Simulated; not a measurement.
## K2CO3 and a variant

Base: a computed structure from the Materials Project (it need not be an observed phase), ions relaxed with PBE at fixed cell.

```
K C O
1.0
     5.74213    0.00000    0.00000
    -2.87106    4.97283    0.00000
     0.00000    0.00000    6.81586
K C O
4 2 6
Direct
  0.66667 0.33333 0.75000
  0.33333 0.66667 0.25000
  0.00000 0.00000 0.50000
  0.00000 0.00000 0.00000
  0.33333 0.66667 0.75000
  0.66667 0.33333 0.25000
  0.59435 0.79717 0.75000
  0.40565 0.20283 0.25000
  0.79717 0.59435 0.25000
  0.20283 0.79717 0.75000
  0.20283 0.40565 0.75000
  0.79717 0.20283 0.25000
```

Atom numbers follow the list; atoms alike are taken as one site, whose name carries the number of the first.

Method: Kohn–Sham DFT, PBE, plane waves and PAW, scalar-relativistic, 420 eV cutoff, Γ-centred 4×4×3 k-points, Fermi–Dirac smearing 0.02 eV.

Problem. Variant: atom 3 (K) moved by 0.15 Å along (0.000, 0.000, 0.150) Å. What happens to the gradients (10²¹ V/m²)?

Solution. 

| site | atoms | V_zz base | η base | V_zz variant | η variant |
| --- | --- | --- | --- | --- | --- |
| K1 | 1 | 4.33 | 0.00 | 4.13 | 0.00 |
| K2 | 2 | 4.33 | 0.00 | 4.51 | 0.00 |
| K3 | 3 | -0.49 | 0.00 | -0.28 | 0.00 |
| K4 | 4 | -0.49 | 0.00 | -0.46 | 0.00 |
| C5 | 5 | 2.62 | 0.00 | 2.61 | 0.00 |
| C6 | 6 | 2.62 | 0.00 | 2.64 | 0.00 |
| O7 | 7, 10, 11 | -11.64 | 0.99 | 11.59 | 0.99 |
| O8 | 8, 9, 12 | -11.64 | 0.99 | -11.76 | 0.97 |

The largest change of V_zz along a kept axis is on K3, from -0.49 to -0.28. In per cent, |V_zz| changes by -5 to +4 on K, -1 to +1 on C, +1 on O (all sites that start above 0.5, bar those whose gradient vanishes or changes sign or whose main axis turns by over 40°). On O7 the largest principal value lies along another axis in the second run, so the two V_zz can't be compared directly. The number of symmetry-distinct sites goes from 4 to 8.

For the variant: The atoms aren't relaxed after the move (largest force 0.7 eV/Å).

Timing: two timed runs behind this (inputs of 12 atoms) needed 13 s of wall time each, on one thread of Arm Neoverse V1. Launch command: `dft run input.yaml --threads 1 --pin off --max-ram 3072MiB --backend cpu --events-out ev --progress --plain --runs-dir out`. The hosts were shared with other jobs. The program was a development build.
